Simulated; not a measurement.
# Zn (Im-3m): notebook

The runs below take Zn through relaxation of cell and atoms, with PBEsol.

All numbers are computed with an electronic-structure code; they aren't measurements. Logs are shortened: lines on timing, memory, paths and dates and some standing lists are left out, and cuts for length are marked.

**1. The crystal as given**

The structure is cubic, space group Im-3m (No. 229). Conventional cell: a = 3.138 Å, b = 3.138 Å, c = 3.138 Å, α = 90.00°, β = 90.00°, γ = 90.00°. Zn (site symmetry m-3m) has 8 Zn at 2.72 Å as nearest neighbours.

This isn't the form of Zn at room conditions, which is hcp.

**2. Relaxation of cell and atoms, PBEsol, target pressure 5 GPa, at which the enthalpy is minimised**

The input, input.yaml:

```yaml
crystal:
  lattice:
    - [-1.569037, 1.569037, 1.569037]
    - [1.569037, -1.569037, 1.569037]
    - [1.569037, 1.569037, -1.569037]
  atoms:
    - { symbol: Zn, position: [0.0, 0.0, 0.0] }
hamiltonian:
  xc: pbesol
  pseudopotentials: { kind: paw }
kpoints:
  mp_grid: { grid: [12, 12, 12] }
scf:
  occupations: { method: fermi_dirac, width: 0.05 }
output:
  forces: true
  stress: true
  eigenvalues: true
relax:
  f_tol: 0.01
  max_steps: 40
  cell: { stress_tol: 0.05, p_target: 5.0 }
```

Potentials or basis: built-in PAW.

Launch:

```
dft run input.yaml --threads 2 --pin off --max-ram 5632MiB --backend cpu --events-out ev --progress --plain --runs-dir out
```

The log of the run:

```text
Warning: RAYON_NUM_THREADS=2 ignored (pool sized by the plan → 2); use --threads N
Engine: dft, aarch64-unknown-linux-gnu
Pseudopotentials: kind: paw
Pseudopotential: Zn, paw, valence charge 12, recommended cutoff 420 eV (normal), Zn.paw
Functional definition: PBEsol
  exchange = pbesol_x
  correlation = pbesol_c
Crystal: 1 atoms, lattice volume = 15.451 Å³
Basis set: ecut = 420 eV, 321 PW (Γ), exchange–correlation on 40×40×40 points (8 copies of the dense FFT grid, shifted against one another)
Bands: 10, of which v1, the nominal top of the filled ones, is band 6 counted from 1 (5 counted from 0)
Symmetry: 48 space group operations
Space group: Im-3m (ITA 229), of the structure as read, at distance tolerance 2.5e-5 Å
k-points: 72 of 1728
Non-local potential: Zn, projectors of the file, l = 0: 2, l = 1: 2, l = 2: 3, l = 3: 1
PAW form: soft (Blöchl's): semilocal exchange-correlation on the pseudo side does not see the compensation charge
PAW frozen core: Zn, regenerated for the run's functional, and the local potential with it (the file was generated under x = pbe(κ = 0.804, μ = 0.2195149727645171), c = pbe(β = 0.06672455060314922))
PAW one-centre angular grid: Zn, 590 points (default); XC on 64 Gauss nodes
Initial density: superposition of atomic densities (neutral atoms: chi_scale 0, normalization atom), corrected by the library's trained network
Initial wavefunctions: pseudopotential atomic-orbital guess
Functional: x = pbesol(κ = 0.804, μ = 0.12345679012345678), c = pbesol(β = 0.046)
SCF iter   1: F=—  HF=-3280.786573 eV  |F-HF|=—  |Δ(HF+E_count)|=         —  Δρ=2.10e-3  dr2=3.00e-4  ethr=1.77e-3  ⟨swp⟩=5.1  Hψ=4680  notcnv=0
preconditioner: auto → none  [metal: Δε(μ)=0.096 eV  Ē_g=17.071 eV  σ=0.050 eV  W_gap=0.44  n_scr=0 (ndim 8)  ℏωp=32.7 eV  f_vac=0.000  D(μ)=0.47/eV (n_scr^D=0)]
SCF iter   2: F=—  HF=-3280.786153 eV  |F-HF|=—  |Δ(HF+E_count)|=   4.20e-4  Δρ=3.43e-4  dr2=1.00e-5  ethr=2.50e-6  ⟨swp⟩=2.0  Hψ=1835  notcnv=0  defer=3
SCF iter   3: F=—  HF=-3280.786149 eV  |F-HF|=—  |Δ(HF+E_count)|=   3.79e-6  Δρ=4.20e-4  dr2=1.04e-5  ethr=8.36e-8  ⟨swp⟩=2.0  Hψ=1159  notcnv=0  defer=3
SCF iter   4: F=—  HF=-3280.786168 eV  |F-HF|=—  |Δ(HF+E_count)|=   1.90e-5  Δρ=7.09e-4  dr2=4.46e-5  ethr=8.36e-8  ⟨swp⟩=2.0  Hψ=1158  notcnv=0  defer=3  recentre
SCF iter   5: F=—  HF=-3280.786152 eV  |F-HF|=—  |Δ(HF+E_count)|=   1.59e-5  Δρ=1.57e-4  dr2=1.18e-6  ethr=8.36e-8  ⟨swp⟩=2.0  Hψ=1145  notcnv=0  defer=3
SCF iter   6: F=—  HF=-3280.786154 eV  |F-HF|=—  |Δ(HF+E_count)|=   1.36e-6  Δρ=3.41e-5  dr2=4.80e-8  ethr=8.33e-10  ⟨swp⟩=3.1  Hψ=2930  notcnv=0
SCF iter   7: F=-3280.786154 eV  HF=-3280.786154 eV  |F-HF|=6.25e-9  |Δ(HF+E_count)|=   1.53e-7  Δρ=1.03e-5  dr2=9.71e-9  ethr=4.00e-10  ⟨swp⟩=4.0  Hψ=2269  notcnv=0
SCF 1 converged in 7 iterations: F = -3280.786154 eV  dr2 = 9.71e-9
relax step   1: F+E_penalty+E_count = -3280.78615392 eV  Δ(F+E_penalty+E_count) = +0.000e0 eV  max|allowed force component| = 0.000e0 eV/Å  Δτ_max = 0.0000 Å  P = -5.183 GPa  Ω = 15.451 Å³  (7 SCF iters, dr2 threshold 1.00e-7 eV, accepted)
[... 13 lines left out ...]
relax step   2: F+E_penalty+E_count = -3280.80472723 eV  Δ(F+E_penalty+E_count) = -1.857e-2 eV  max|allowed force component| = 0.000e0 eV/Å  Δτ_max = 0.0000 Å  P = +2.722 GPa  Ω = 13.843 Å³  energy of the carried Pulay correction = +8.936e-4 eV  (6 SCF iters, dr2 threshold 1.00e-7 eV, accepted)
[... 9 lines left out ...]
relax step   3: F+E_penalty+E_count = -3280.79422718 eV  Δ(F+E_penalty+E_count) = +1.050e-2 eV  max|allowed force component| = 0.000e0 eV/Å  Δτ_max = 0.0000 Å  P = +5.912 GPa  Ω = 13.440 Å³  energy of the carried Pulay correction = +1.133e-3 eV  (5 SCF iters, dr2 threshold 1.00e-7 eV, accepted)
[... 8 lines left out ...]
relax step   4: F+E_penalty+E_count = -3280.79798388 eV  Δ(F+E_penalty+E_count) = -3.757e-3 eV  max|allowed force component| = 0.000e0 eV/Å  Δτ_max = 0.0000 Å  P = +4.966 GPa  Ω = 13.553 Å³  energy of the carried Pulay correction = +1.065e-3 eV  (4 SCF iters, dr2 threshold 1.00e-7 eV, accepted)
[... 12 lines left out ...]
relax step   5: F+E_penalty+E_count = -3280.79692727 eV  Δ(F+E_penalty+E_count) = +1.057e-3 eV  max|allowed force component| = 0.000e0 eV/Å  Δτ_max = 0.0000 Å  P = +4.961 GPa  Ω = 13.553 Å³  stress off target by 3.85e-2 GPa  SCF on the basis re-selected at this cell (its energy is not comparable with the rows above)  (6 SCF iters)
basis re-selected at this cell: Δ(F+E_penalty+E_count) = +1.057e-3 eV, ΔP = -0.004 GPa vs the last step (what re-selecting the basis moved, of the pressure what is left beyond the Pulay correction that the steps carried, after the strain that the cell walked since its last selection, with what the two solves' SCF thresholds leave and, on support functions, any second-order correction that the steps lacked; it is no measure of the basis error at this ecutwfc). The dense FFT grid was sized anew with the basis: this SCF ran on 18×18×18 points, the steps before it on 20×20×20, so part of this shift can come from that change (see relax.cell in the input reference). This SCF's stress stands 3.85e-2 GPa from its target on what of the cell is left free (relax.cell.stress_tol is 5.00e-2 GPa) and its largest allowed force component is 0.00e0 eV/Å (relax.f_tol is 1.00e-2 eV/Å): within both
SCF converged after 6 iterations
Free energy (F): -3280.796927 eV
Harris-Foulkes:  -3280.796927 eV  (|F-HF|=9.09e-13)
Internal energy: -3280.793743 eV  (E = F + TS)
E sigma→0 (E₀):  -3280.795335 eV
Entropy (-TS):   -0.003184 eV (-3.184 meV/atom)
Fermi energy:    12.917939 eV
--- Per-component energies (eV) ---
  E_band       = 65.604663
  E_kinetic    = 132.310855
  E_local      = -1456.024195  (includes V_loc(G=0)·N_el)
  E_nonlocal   = 611.406817
  E_hartree    = 611.026340
  E_xc         = -137.088296
  E_vxc        = -54.305740  (∫ρ·V_xc dr)
  E_paw        = -1787.179745  (= ΣΔE_a)
  E_vpaw       = -389.835378  (= ΣTr[D̂ρ^β])
  E_aug_tail   = -0.000379  (compensation charges beyond the density's cutoff)
  E_ewald      = -1256.042494
  E_core_change = 0.797355  (= ΣΔE_core)
  E_smearing   = -0.003184  (= −TS)
  E_closure    = 0.000000  (closes the sum)
  Σ components = -3280.796927   (vs F -3280.796927, Δ=0.00e0)
--- Forces (eV/Å), atoms counted from 1 ---
  atom   1  Zn     0.00000000    -0.00000000     0.00000000
  max |Σ_I F_I| component: 2.30e-31 eV/Å
--- Stress (GPa, compression-positive) ---
        4.961458       0.000000       0.000000
        0.000000       4.961458      -0.000000
       -0.000000      -0.000000       4.961458
  P = ⅓ Tr σ = 4.9615 GPa (49.615 kbar)
--- Band table (eV; the first three rows and the last of 72) ---
  k-point 0: bands = ["1.3449", "4.6958", "4.6958", "4.6958", "5.3294", "5.3294", "33.9862", "33.9862", "33.9862", "34.2060"]
  k-point 1: bands = ["1.5843", "4.6692", "4.7004", "4.7599", "5.3047", "5.3311", "30.3598", "32.2144", "32.4460", "33.0535"]
  k-point 2: bands = ["2.2749", "4.5969", "4.7227", "4.9394", "5.2575", "5.3367", "25.8281", "29.9122", "30.3380", "31.5947"]
  k-point 71: bands = ["3.9582", "3.9582", "5.6510", "5.6510", "5.6510", "17.1633", "17.1633", "17.1633", "21.8400", "21.8400"]
--- Relaxed structure (4 steps of the walk, 4 accepted, 1 SCFs on fresh bases) ---
  F+E_penalty+E_count = -3280.79692727 eV   max|allowed force component| = 0.000e0 eV/Å   (the final SCF, on the basis selected at the relaxed cell)
  cell:  # Å, volume = 13.5531 Å³
    - [-1.501965245552259, 1.501965245552259, 1.501965245552259]
    - [1.501965245552259, -1.501965245552259, 1.501965245552259]
    - [1.501965245552259, 1.501965245552259, -1.501965245552259]
  atoms:
    - { symbol: Zn, position: [0.0, 0.0, 0.0] }
```

Wall time 3.1 s (2 threads of Arm Neoverse V1, shared host); peak memory 0.27 GiB.

What came out:

```yaml
Free_energy: -3280.7969 eV
Relaxed_volume: 13.55 Å³/atom
Relaxed_cell: a = 2.601 Å, b = 2.601 Å, c = 2.601 Å, α = 109.47°, β = 109.47°, γ = 109.47°
Space_group_after_relaxing_to_0.05_Å: Im-3m (No. 229)
Energy_change_on_relaxing_the_enthalpy_is_what_falls: -10.8 meV/atom
Ionic_steps: 5
Pressure_after_relaxing: 5.0 GPa
Band_gap_on_the_k_mesh: none (metal or under the smearing width)
```

Step by step:
| step | energy change (eV) | largest force (eV/Å) | volume (Å³) |
| --- | --- | --- | --- |
| 1 | 0.0000 | 0.0000 | 15.45 |
| 2 | -0.0186 | 0.0000 | 13.84 |
| 3 | -0.0081 | 0.0000 | 13.44 |
| 4 | -0.0118 | 0.0000 | 13.55 |
| 5 | -0.0108 | 0.0000 | 13.55 |

Final structure:
```
Zn
1.0
    -1.50197    1.50197    1.50197
     1.50197   -1.50197    1.50197
     1.50197    1.50197   -1.50197
Zn
1
Direct
  0.00000 0.00000 0.00000
```

Caveat: the plane-wave basis is chosen anew once the cell has moved, so the energies of steps on either side of that aren't comparable; the PAW data sets come from PBE, with cores solved anew for the run's functional, which leaves a small shift of forces and pressure.

**3. Relaxation of cell and atoms, PBEsol, target pressure 10 GPa, at which the enthalpy is minimised**

Changes to input.yaml since step 2:

```diff
@@ -21,2 +21,2 @@
   max_steps: 40
-  cell: { stress_tol: 0.05, p_target: 5.0 }
+  cell: { stress_tol: 0.05, p_target: 10.0 }
```

Potentials or basis: built-in PAW.

Launch:

```
dft run input.yaml --threads 2 --pin off --max-ram 5632MiB --backend cpu --events-out ev --progress --plain --runs-dir out
```

Run time: 3.2 s. Hardware: 2 threads of Arm Neoverse V1, shared host; peak memory 0.28 GiB.

Results (log left out):

```yaml
Free_energy: -3280.7712 eV
Relaxed_volume: 13.00 Å³/atom
Relaxed_cell: a = 2.565 Å, b = 2.565 Å, c = 2.565 Å, α = 109.47°, β = 109.47°, γ = 109.47°
Space_group_after_relaxing_to_0.05_Å: Im-3m (No. 229)
Energy_change_on_relaxing_the_enthalpy_is_what_falls: +14.9 meV/atom
Ionic_steps: 5
Pressure_after_relaxing: 10.0 GPa
Band_gap_on_the_k_mesh: none (metal or under the smearing width)
```

Step by step:
```csv
step,energy change (eV),largest force (eV/Å),volume (Å³)
1,0.0000,0.0000,15.45
2,-0.0035,0.0000,13.32
3,0.0216,0.0000,12.88
4,0.0135,0.0000,13.00
5,0.0149,0.0000,13.00
```

Final structure:
```
CELL_PARAMETERS angstrom
-1.48117 1.48117 1.48117
1.48117 -1.48117 1.48117
1.48117 1.48117 -1.48117
ATOMIC_POSITIONS crystal
Zn 0.00000 0.00000 0.00000
```

Levels at points of the mesh, in eV from the Fermi level:
| k point | band 2 | band 3 | band 4 | band 5 | band 6 | band 7 | band 8 | band 9 | band 10 |
| --- | --- | --- | --- | --- | --- | --- | --- | --- | --- |
| (0.00, 0.00, 0.00) | -8.43 | -8.43 | -8.43 | -7.75 | -7.75 | 21.56 | 21.56 | 21.56 | 21.78 |
| (0.00, 0.00, -0.50) | -8.86 | -7.79 | -7.70 | -7.30 | -3.60 | -0.82 | 12.50 | 13.50 | 16.42 |
| (-0.50, -0.50, -0.50) | -9.24 | -7.41 | -7.41 | -7.41 | 4.25 | 4.25 | 4.25 | 9.04 | 9.04 |

Caveat: the volume moved by over 15 %; the plane-wave basis is chosen anew once the cell has moved, so the energies of steps on either side of that aren't comparable; the PAW data sets come from PBE, with cores solved anew for the run's functional, which leaves a small shift of forces and pressure.

**4. Relaxation of cell and atoms, PBEsol, target pressure 20 GPa, at which the enthalpy is minimised**

Changes to input.yaml since step 3:

```diff
@@ -21,2 +21,2 @@
   max_steps: 40
-  cell: { stress_tol: 0.05, p_target: 10.0 }
+  cell: { stress_tol: 0.05, p_target: 20.0 }
```

Launch:

```
dft run input.yaml --threads 2 --pin off --max-ram 5632MiB --backend cpu --events-out ev --progress --plain --runs-dir out
```

Wall time 4 s (2 threads of Arm Neoverse V1, shared host); peak memory 0.28 GiB.

It converged, with:

```
Free energy                                            : -3280.6950 eV
Relaxed volume                                         : 12.17 Å³/atom
Relaxed cell                                           : a = 2.510 Å, b = 2.510 Å, c = 2.510 Å, α = 109.47°, β = 109.47°, γ = 109.47°
Space group after relaxing (to 0.05 Å)                 : Im-3m (No. 229)
Energy change on relaxing (the enthalpy is what falls) : +91.2 meV/atom
Ionic steps                                            : 6
Pressure after relaxing                                : 20.0 GPa
Band gap on the k mesh                                 : none (metal or under the smearing width)
```

The path:
```
step  energy change (eV)  largest force (eV/Å)  volume (Å³)
   1              0.0000                0.0000        15.45
   2             -0.0024                0.0000        13.30
   3              0.1716                0.0000        11.62
   4              0.0864                0.0000        12.19
   5              0.0892                0.0000        12.17
   6              0.0912                0.0000        12.17
```

Final structure:
```
Zn
1.0
    -1.44889    1.44889    1.44889
     1.44889   -1.44889    1.44889
     1.44889    1.44889   -1.44889
Zn
1
Cartesian
  0.0000 0.0000 0.0000
```

Levels at points of the mesh, in eV from the Fermi level:
```tsv
k point	band 3	band 4	band 5	band 6	band 7	band 8	band 9	band 10
(0.00, 0.00, 0.00)	-8.78	-8.78	-8.01	-8.01	22.00	22.00	22.00	22.99
(0.00, 0.00, -0.50)	-8.05	-7.95	-7.50	-4.00	-0.74	13.04	13.86	16.96
(-0.50, -0.50, -0.50)	-7.62	-7.62	-7.62	4.29	4.29	4.29	9.24	9.24
```

Caveat: the volume moved by over 15 %; the plane-wave basis is chosen anew once the cell has moved, so the energies of steps on either side of that aren't comparable; the PAW data sets come from PBE, with cores solved anew for the run's functional, which leaves a small shift of forces and pressure.

**5. Relaxation of cell and atoms, PBEsol, target pressure 30 GPa, at which the enthalpy is minimised**

Changes to input.yaml since step 4:

```diff
@@ -18,2 +18,6 @@
   eigenvalues: true
+  write_density: true
+  write_potential: true
+  elf: true
+  volumetric_format: npy
 relax:
@@ -21,2 +25,2 @@
   max_steps: 40
-  cell: { stress_tol: 0.05, p_target: 20.0 }
+  cell: { stress_tol: 0.05, p_target: 30.0 }
```

Launch:

```
dft run input.yaml --threads 2 --pin off --max-ram 5632MiB --backend cpu --events-out ev --progress --plain --runs-dir out
```

Wall time 4.2 s (2 threads of Arm Neoverse V1, shared host); peak memory 0.28 GiB.

The run converged. Its results:

```
Free energy                                            : -3280.6039 eV
Relaxed volume                                         : 11.58 Å³/atom
Relaxed cell                                           : a = 2.468 Å, b = 2.468 Å, c = 2.468 Å, α = 109.47°, β = 109.47°, γ = 109.47°
Space group after relaxing (to 0.05 Å)                 : Im-3m (No. 229)
Energy change on relaxing (the enthalpy is what falls) : +182.2 meV/atom
Ionic steps                                            : 6
Pressure after relaxing                                : 30.0 GPa
Band gap on the k mesh                                 : none (metal or under the smearing width)
```

Step by step:
```
step  energy change (eV)  largest force (eV/Å)  volume (Å³)
   1              0.0000                0.0000        15.45
   2             -0.0024                0.0000        13.30
   3              0.2238                0.0000        11.36
   4              0.1762                0.0000        11.60
   5              0.1800                0.0000        11.58
   6              0.1822                0.0000        11.58
```

Final structure:
```
Zn
1.0
    -1.42508    1.42508    1.42508
     1.42508   -1.42508    1.42508
     1.42508    1.42508   -1.42508
Zn
1
Direct
  0.00000 0.00000 0.00000
```

Levels at points of the mesh, in eV from the Fermi level:
```
              k point  band 3  band 4  band 5  band 6  band 7  band 8  band 9  band 10
   (0.00, 0.00, 0.00)   -9.08   -9.08   -8.25   -8.25   22.30   22.30   22.30    23.92
  (0.00, 0.00, -0.50)   -8.29   -8.18   -7.69   -4.35   -0.70   13.44   14.09    17.33
(-0.50, -0.50, -0.50)   -7.82   -7.82   -7.82    4.29    4.29    4.29    9.37     9.37
```

Caveat: the volume moved by over 15 %; the plane-wave basis is chosen anew once the cell has moved, so the energies of steps on either side of that aren't comparable; the PAW data sets come from PBE, with cores solved anew for the run's functional, which leaves a small shift of forces and pressure.

**6. The runs side by side**

```csv
cell,target pressure (GPa),gap on the mesh (eV),pressure (GPa)
relaxed to 5 GPa,5,none,5.0
relaxed to 10 GPa,10,none,10.0
relaxed to 20 GPa,20,none,20.0
relaxed to 30 GPa,30,none,30.0
```

Alike in all rows: task relaxation of cell and atoms; level PBEsol; potentials or basis built-in PAW; no spin polarisation; k mesh 12 × 12 × 12; cutoff (eV) 420; smearing fermi-dirac 0.05 eV.

Caveats: the plane-wave basis is chosen anew once the cell has moved, so the energies of steps on either side of that aren't comparable; the PAW data sets come from PBE, with cores solved anew for the run's functional, which leaves a small shift of forces and pressure; the volume moved by over 15 % (some runs).

Absolute energies hang on the potentials; compare differences alone.
